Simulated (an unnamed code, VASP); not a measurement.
**HfO2 in VASP and in the unnamed code**

Contents of INCAR:

```
PREC = Accurate ; ENCUT = 600
EDIFF = 1E-7 ; ISMEAR = 0
SIGMA = 0.02 ; LREAL = False
LASPH = True ; NELM = 100
ALGO = Normal ; ISIF = 3
LWAVE = False ; LCHARG = False
GGA = PE ; IBRION = 2
NSW = 80 ; EDIFFG = -0.01
```

Contents of KPOINTS:

```
Automatic mesh
0
Gamma
  6 6 8
```

The input POSCAR:

```
HfO2
1.0
    4.8805864112      0.0000000000      0.0000000000
    0.0000000000      4.8805864112      0.0000000000
    0.0000000000      0.0000000000      3.2368924909
Hf O
2 4
Direct
    0.5000000000      0.5000000000      0.0000000000
    0.0000000000      0.0000000000      0.5000000000
    0.6948085204      0.6948085204      0.5000000000
    0.8051914796      0.1948085204      0.0000000000
    0.1948085204      0.8051914796      0.0000000000
    0.3051914796      0.3051914796      0.5000000000
```

Input for the unnamed code:

```yaml
crystal:
  lattice:
    - [4.8805864112, 0.0, 0.0]
    - [0.0, 4.8805864112, 0.0]
    - [0.0, 0.0, 3.2368924909]
  atoms:
    - { symbol: Hf, position: [0.5, 0.5, 0.0] }
    - { symbol: Hf, position: [0.0, 0.0, 0.5] }
    - { symbol: O, position: [0.6948085204, 0.6948085204, 0.5] }
    - { symbol: O, position: [0.8051914796, 0.1948085204, 0.0] }
    - { symbol: O, position: [0.1948085204, 0.8051914796, 0.0] }
    - { symbol: O, position: [0.3051914796, 0.3051914796, 0.5] }
basis:
  ecutwfc: 420
kpoints:
  mp_grid: { grid: [6, 6, 8] }
hamiltonian:
  xc: pbe
scf:
  occupations: { method: gaussian, width: 0.02 }
output:
  forces: true
  stress: true
  eigenvalues: true
relax:
  adjacent_minimum: "off"
  f_tol: 0.01
  max_steps: 60
  cell: { stress_tol: 0.1 }
```

Alike in both runs: task relaxation of cell and atoms; functional PBE; k mesh 6 × 6 × 8; occupations gaussian, width 0.02 eV; no spin polarisation.

|  | VASP | unnamed code |
| --- | --- | --- |
| version | VASP 6.6.1 | unnamed code |
| potentials or method | VASP PAW PBE potentials, release 64 (Hf_pv, O) | scalar-relativistic, plane waves, PAW |
| plane-wave cutoff (eV) | 600 | 420 |
| valence electrons in the cell | 44 | 76 |

```tsv
	VASP	unnamed code	unnamed code less VASP
gap on the k mesh at the Fermi level, each at its own relaxed structure (eV)	3.90	3.90	+0.004
relaxed volume (Å³/atom)	12.67	12.85	+0.181
relaxed cell length with the largest relative difference (Å)	4.857	4.881	+0.0235
energy change over the relaxation (meV/atom)	-2	0	+1.6
```

The two sets of potentials don't hold the same shells in valence.

Caveats: spin-orbit coupling is left out, which moves the levels of the heavy elements. A k mesh can miss the band edges.

Time and hardware:

- unnamed code: 20 s of wall time on 1 thread of an Intel Xeon Platinum 8488C (Sapphire Rapids), started by `dft run input.yaml --threads 1 --pin off --max-ram 2560MiB --backend cpu --events-out ev --progress --plain --runs-dir out`.

Each time is that of a single run on a shared host, so it is rough. The unnamed code's time covers its whole relaxation, of 3 steps. The unnamed code was a development build. These times show the scale of the cost.
